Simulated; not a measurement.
**AlAs: from supercell energies to defect levels (Bi on the As site)**

Method: DFT PBE, scalar-relativistic, plane waves, PAW. (420 eV cutoff, 2×2×2 k-mesh, shifted by half a step, Gaussian smearing of 0.01 eV, collinear spin in charge +1, -1 alone)

Host crystal, relaxed:

```yaml
crystal:
  lattice:
    - [0.00000, 2.86396, 2.86396]
    - [2.86396, 0.00000, 2.86396]
    - [2.86396, 2.86396, 0.00000]
  atoms:
    - { symbol: Al, position: [0.00000, 0.00000, 0.00000] }
    - { symbol: As, position: [0.75000, 0.75000, 0.75000] }
```

The Bi on the As site was set at (0.750, 0.750, 0.750) of the host cell, in a supercell of 32 sites (752 Å³), relaxed at fixed cell in each charge q, from a start with the atoms near it displaced at random. The host's Kohn–Sham gap is 1.50 eV and its static dielectric constant 11.6 (mean). For each charge: the supercell's free energy over the neutral one with q electrons exchanged at the valence band top, F(q) − F(0) + qE_v; the image-charge term; and the term that aligns the potential far from the defect with the host's.

Spin-orbit coupling is left out, which matters for the bands and energies of heavy elements.

```tsv
q	F(q) − F(0) + qE_v (eV)	image charge (eV)	alignment (eV)
+1	-0.098	0.198	0.151
0	0.000	0.000	0.000
-1	1.949	0.198	-0.252
```

Add the terms and find the levels between neighbouring charges, ε(q/q′) = [A(q′) − A(q)]/(q − q′), with and without the two corrections.

A(q): 0.251 eV for +1, 0.000 eV for 0, 1.895 eV for -1.
| level | corrected (eV over E_v) | uncorrected (eV) |
| --- | --- | --- |
| (+1/0) | -0.25 | 0.10 |
| (0/-1) | 1.89 | 1.95 |

As a check, a point charge in a simple cubic cell of this volume has q²αe²/(2εL) = 0.194 q² eV (e² = 14.40 eV Å, α = 2.837, L = 9.09 Å); the shape of the real cell can change it somewhat. The term grows as q², so it pushes donor levels down and acceptor levels up. The program doubts the alignment for q = +1, -1, so levels beside it are uncertain by about that term.

Which of these charges is lowest with the Fermi level at the valence band top, at mid-gap and at the conduction band bottom?

The line A(q) + qE_F that lies lowest gives the charge: 0 at E_F = 0.00 eV, 0 at E_F = 0.75 eV, 0 at E_F = 1.50 eV. (+1/0) and (0/-1) fall outside this Kohn–Sham gap, so the change of charge isn't reached within it; the real gap is usually wider and may hold a localised level, while a level that comes from a carrier in the host's bands only marks the band edge and moves with it. In charge +1, -1 the cell has partly filled levels, from a carrier spread over the host's bands, a defect level that the small cell broadens into a band, or a degenerate defect level, so the levels beside it are doubtful. In charge +1 the extra carrier may sit in the host's bands, sampled away from their edge; a term of -0.25 eV would put the level beside it at that edge (it also undoes corrections that don't apply to a spread carrier) and isn't included above. In charge -1 the extra carrier may sit in the host's bands, sampled away from their edge; a term of -0.39 eV would put the level beside it at that edge (it also undoes corrections that don't apply to a spread carrier) and isn't included above. Charges beyond those computed could lie lower near the band edges.

The neutral defect forms at 1.57 eV with atoms taken from and returned to the elements. What are the formation energies at those three Fermi levels, and what share of sites would hold the defect at 1200 K with E_F at mid-gap, if the host still stood at that temperature?

E_f = E_f(0) + A(q) + qE_F = 1.57, 1.57, 1.57 eV. In the dilute limit the share is exp(−E_f/k_BT) = exp(−1.567/0.1034) = 2.6×10⁻⁷, leaving out degeneracy and vibrational entropy. Both elements stand at their elemental potentials, a limit that the host or competing compounds often put out of reach. The small cell and the narrow Kohn–Sham gap leave errors of tenths of an eV or more, which change the share by orders of magnitude.

Bismuth on the arsenic site behaves here as an isovalent substituent: the neutral state is the lowest of the three charges at each Fermi level examined, so the formation energy stays at 1.57 eV. Bi and As share a group and a valence-shell configuration, so the exchange leaves the bonding electron count unchanged and supplies neither a donor electron nor an acceptor hole. The added carriers enter host bands, so the calculation gives no evidence of a deep trap. It doesn't settle whether Bi 6p character binds a hole weakly or only forms a resonance near the valence band edge.

The energy cost probably reflects both the strain from the larger Bi atom and the replacement of strong Al–As bonds by weaker Al–Bi bonds. This agrees with the known reluctance of arsenides to take up bismuth near equilibrium. Elemental arsenic as the reference is also the arsenic-rich limit, which is the least favourable for this substitution; arsenic-poor conditions would lower the cost at a fixed bismuth potential.

Timing: 7 of the runs behind this took 1.9 s to 7.3 min of wall time each (median 23 s), on 1 to 4 threads of Arm Neoverse V1 (where recorded). For example: PBE single point, 13 s on 4 threads; PBE relaxation (3 runs), 2 to 7.3 min each on 4 threads. Launch command of the longest: `dft run input.yaml --threads 4 --pin off --max-ram 10240MiB --backend cpu --events-out ev --progress --plain --runs-dir out`. Each time covers all that its run computed. Some machines were shared, and the program was a development build.
